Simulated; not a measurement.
Crystal: AgAu.

```xyz
2
Lattice="2.9352 0.0000 0.0000 -1.4676 2.5419 0.0000 0.0000 0.0000 4.6969" Properties=species:S:1:pos:R:3 pbc="T T T"
Au    1.4676    0.8473    0.0000
Ag    0.0000    0.0000    2.3485
```

The cell comes from a database or a generator and needn't be the stable form of this composition.

Base run:

```yaml
Program: an electronic-structure code
Functional: PBEsol
Potentials_or_basis: all-electron LAPW, scalar-relativistic
Cutoff: 242 eV
Density_cutoff: 969 eV
Basis_error_allowed: 0.001 eV/atom
k_mesh: 10 × 10 × 6
Occupations: fermi-dirac, width 0.05 eV
Spin: no spin polarisation
```

Its results: pressure -4.9 GPa.

Question: The run is repeated on the same cell with these changes: functional from PBEsol to LDA. What comes out?

Answer: Pressure -9.3 GPa.

LDA binds more tightly than PBEsol, so the same cell stands under less pressure.

Not every run made on this cell is shown here.

Wall times with 2 atoms in the input: PBEsol single point, 32 s; LDA band structure, 45 s. They ran on one thread of Arm Neoverse V2. Each time covers all that its run computed. The hosts were shared, so the times are rough. The program was a development build.
